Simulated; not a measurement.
CaZn₂Sb₂ as a strained film

The calculation used DFT PBEsol, scalar-relativistic, plane waves, PAW. Settings: 420 eV cutoff, 12×12×6 k-mesh, Gaussian smearing of 0.10 eV, no spin polarisation.

Reference structure (relaxed):

```yaml
crystal:
  lattice:
    - [4.41096, 0.00000, 0.00000]
    - [-2.20548, 3.82000, 0.00000]
    - [0.00000, 0.00000, 7.34302]
  atoms:
    - { symbol: Ca, position: [0.00000, 0.00000, 0.00000] }
    - { symbol: Zn, position: [0.33333, 0.66667, 0.63240] }
    - { symbol: Zn, position: [0.66667, 0.33333, 0.36760] }
    - { symbol: Sb, position: [0.33333, 0.66667, 0.25656] }
    - { symbol: Sb, position: [0.66667, 0.33333, 0.74344] }
```

The a-b plane is strained alike in both directions, as on a substrate, while c and the atoms relax within the symmetry that the strain leaves. Stress is positive in compression; energies are free energies at the smearing used, per atom. In a metal the modulus and the response of c depend on the k mesh and the smearing, and in simple metals such as Al they can be off by tens of per cent.

| strain (%) | c (Å) | σ in plane (GPa) | ΔE (meV/atom) |
| --- | --- | --- | --- |
| -3.0 | 7.4985 | 3.74 | 16.39 |
| -2.0 | 7.4476 | 2.37 | 7.04 |
| -1.0 | 7.3960 | 1.12 | 1.70 |
| +0.0 | 7.3430 | 0.00 | 0.00 |
| +1.0 | 7.2872 | -1.05 | 1.61 |
| +2.0 | 7.2352 | -2.03 | 6.42 |
| +3.0 | 7.1808 | -2.88 | 14.10 |

Problem. Get the biaxial modulus twice, from the stresses and from the energies of the innermost pair.

Solution. From stress: M = −Δσ/Δε = (1.12 − (-1.05)) / 0.020 = 108 GPa. Two in-plane directions each store σε/2, so the energy density is Mε²: M = (mean ΔE)/(V ε²) = 1.66 meV / (24.746 Å³ × 0.010²) × 0.16022 GPa Å³/meV = 107 GPa. The two agree.

Problem. How well does Mε², with M from the stresses, predict the outermost points?

Solution. 15.1 meV predicted against 16.4 computed at -3.0 %; 15.1 meV predicted against 14.1 computed at +3.0 %. Compression costs more than stretching, the usual sign of bonds that stiffen as they shorten.

Problem. How does c respond, and up to what thickness can a film with 1 % or 2 % misfit stay coherent on a thick substrate?

Solution. c answers with ε_c = −0.74 ε. In an isotropic solid that ratio is 2ν/(1 − ν), so ν = r/(2 + r) = 0.27. A film of thickness h stores Mε²h per area, 10.8 mJ/m² per nm at 1 %. The Matthews–Blakeslee balance for pure edge misfit dislocations, h = b/(8πf(1 + ν)) × (ln(h/b) + 1), with b taken as the in-plane vector a = 4.41 Å, solved by iteration, gives 4.6 nm at f = 1 % and 1.6 nm at 2 %. This is an isotropic estimate in which the moduli cancel; the real Burgers vector, glide system, anisotropy and slow kinetics can shift it by a factor of a few, mostly upward.

Wall times with 5 atoms in the input, where recorded: PBEsol single point, 30 s on one thread of Arm Neoverse V1; PBEsol cell relaxation (6 runs), 87 s to 1.8 min each on one thread of virtual AMD Turin (Zen 5). Launch command: `dft run input.yaml --threads 1 --pin off --max-ram 2560MiB --backend cpu --events-out ev --progress --plain --runs-dir out`. This isn't a like-for-like benchmark. The hosts were shared, so the times are rough. The program was a development build.
